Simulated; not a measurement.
# Settings compared: TeRh

The input file (plane waves):

```yaml
crystal:
  lattice:
    - [4.02136211, 0.0, 0.0]
    - [-2.01068105, 3.48260037, 0.0]
    - [0.0, 0.0, 5.7044886]
  atoms:
    - { symbol: Te, position: [0.3333, 0.6667, 0.25] }
    - { symbol: Te, position: [0.6666, 0.3333, 0.75] }
    - { symbol: Rh, position: [0.0, 0.0, 0.0] }
    - { symbol: Rh, position: [0.0, 0.0, 0.5] }
  symmetry: { tolerance: 0.0003 }
kpoints:
  mp_grid: { grid: [5, 5, 3], shift: [0, 0, 0] }
magnetization:
  spin_polarized: false
scf:
  occupations: { method: fermi_dirac }
hamiltonian:
  pseudopotentials: { kind: paw }
  xc: r2scan
basis:
  ecutwfc: 500
output:
  forces: true
  stress: true
  eigenvalues: true
```

Run with:

```bash
dft run input.yaml --threads 1 --pin off --max-ram 2560MiB --backend cpu --events-out ev --progress --plain --runs-dir out
```

Origin of the cell: a database entry, scaled a little.

The smearing width isn't typed, so it takes its default of 0.1 eV.

Output of this run (shortened):

```
Warning: the atoms were moved onto the symmetric positions of the space group found under crystal.symmetry.tolerance 3.0e-4 (fractional; no operation is sought that the atoms, as they stand i […]
Pseudopotentials: kind: paw
Pseudopotential: Te, paw, valence charge 16, recommended cutoff 500 eV (meta_gga), Te.paw
Pseudopotential: Rh, paw, valence charge 17, recommended cutoff 500 eV (meta_gga), Rh.paw
Functional definition: r2SCAN
  exchange = r2scan_x(k0 = k0, k1 = k1, a1 = a1)
  correlation = r2scan_c
Crystal: 4 atoms, lattice volume = 79.890 Å³
Basis set: ecut = 500 eV, 2019 PW (Γ), exchange–correlation on 120×120×180 points (64 copies of the dense FFT grid, shifted against one another)
Bands: 40, of which v1, the nominal top of the filled ones, is band 33 counted from 1 (32 counted from 0)
Symmetry: 24 space group operations
[… 8 lines left out …]
Initial density: superposition of atomic densities (neutral atoms: chi_scale 0, normalization atom), corrected by the library's trained network
Functional: x = r2scan, c = r2scan; τ floored in thin density (d = 2e-4 eV/Å³)
SCF iter   1: F=—  HF=-26821.530612 eV  Δρ=8.08e-3  dr2=2.56e-2  dr2_τ=4.17e-2
SCF iter   2: F=—  HF=-26821.586473 eV  Δρ=1.77e-3  dr2=1.63e-3  dr2_τ=2.32e-4  defer=3
SCF iter   3: F=—  HF=-26821.586849 eV  Δρ=8.06e-4  dr2=2.90e-4  dr2_τ=3.21e-5  defer=3
SCF iter   4: F=—  HF=-26821.586839 eV  Δρ=1.81e-4  dr2=2.79e-5  dr2_τ=4.25e-6  defer=3
SCF iter   5: F=—  HF=-26821.586833 eV  Δρ=7.19e-5  dr2=4.12e-6  dr2_τ=8.44e-8  defer=3
SCF iter   6: F=—  HF=-26821.586833 eV  Δρ=1.16e-5  dr2=1.03e-7  dr2_τ=9.29e-9  defer=3
SCF iter   7: F=-26821.586833 eV  HF=-26821.586833 eV  Δρ=2.22e-6  dr2=4.56e-9  dr2_τ=4.46e-10
SCF 1 converged in 7 iterations: F = -26821.586833 eV  dr2 = 4.56e-9
SCF converged after 7 iterations
Free energy (F): -26821.586833 eV
Harris-Foulkes:  -26821.586833 eV  (|F-HF|=2.47e-9)
Internal energy: -26821.490513 eV  (E = F + TS)
E sigma→0 (E₀):  -26821.538673 eV
Entropy (-TS):   -0.096320 eV (-24.080 meV/atom)
Fermi energy:    16.044054 eV
--- Per-component energies (eV) ---
  E_band       = -744.581687
  E_kinetic    = 1516.416109
  E_local      = -5901.772182  (includes V_loc(G=0)·N_el)
  E_nonlocal   = 97.198385
  E_hartree    = 2841.413546
  E_xc         = -665.118173
  E_vxc        = -853.562979  (∫ρ·V_xc dr)
  E_paw        = -16587.641252  (= ΣΔE_a)
  E_vpaw       = -1341.940877  (= ΣTr[D̂ρ^β])
  E_aug_tail   = 0.001126  (compensation charges beyond the density's cutoff)
  E_vtau       = 56.249757  (kinetic-family band-sum trace: ∫τ·v_τ [+ j·A + Jᵃ·Aᵃ] dr)
  E_ewald      = -8121.817865
  E_core_change = -0.170208  (= ΣΔE_core)
  E_smearing   = -0.096320  (= −TS)
  Σ components = -26821.586833   (vs F -26821.586833, Δ=0.00e0)
--- Forces (eV/Å), atoms counted from 1 ---
  atom   1  Te     0.000000    -0.000000     0.000000
  atom   2  Te    -0.000000     0.000000     0.000000
  atom   3  Rh    -0.000000     0.000000     0.000000
  atom   4  Rh     0.000000     0.000000     0.000000
  max |Σ_I F_I| component: 1.16e-18 eV/Å
--- Stress (GPa, compression-positive) ---
        0.059939      -0.000000       0.000000
       -0.000000       0.059939       0.000000
        0.000000       0.000000       0.319786
  P = ⅓ Tr σ = 0.1466 GPa (1.466 kbar)
```

The same input was run again with these changes:

1. `scf.occupations.method` fermi_dirac → gaussian; `scf.occupations.width` default → 0.005; `accuracy` default → medium
2. `scf.mixing.algorithm` default → msr1; `scf.mixing.beta` default → 0.2; `scf.occupations.method` fermi_dirac → methfessel_paxton; `scf.occupations.width` default → 0.01
3. `crystal.symmetry` { tolerance: 0.0003 } → { detect: false }; `scf.mixing.algorithm` default → broyden; `scf.mixing.beta` default → 0.1; `scf.mixing.ndim` default → 8
4. `basis.ecutwfc` misspelt as ecutwfcs; `scf.max_iter` default → 100

```tsv
run	end	SCF iterations	P (GPa)	max force component (eV/Å)	gap on mesh (eV)	moment (μB)	ΔE(σ→0) (meV/atom)
base	converged	7	0.15	0.000	none	–	0
1	converged	9	-0.06	0.000	none	–	2.02
2	converged	10	-0.06	0.000	none	–	2.00
3	converged	11	0.15	0.001	none	–	0.00
4	input refused	0	–	–	–	–	–
```

Energies are compared only where functional, datasets, charge and starting cell are the same.

Caveats of the base run: no moments, though an odd count or open d shells may carry them; no spin-orbit coupling, though heavy elements are present; the k mesh is coarse if the cell is a metal.

The base run ran for 6 s on 1 thread of Arm Neoverse V2, with other jobs on the host, peak memory 0.51 GiB, from the program's own first density.
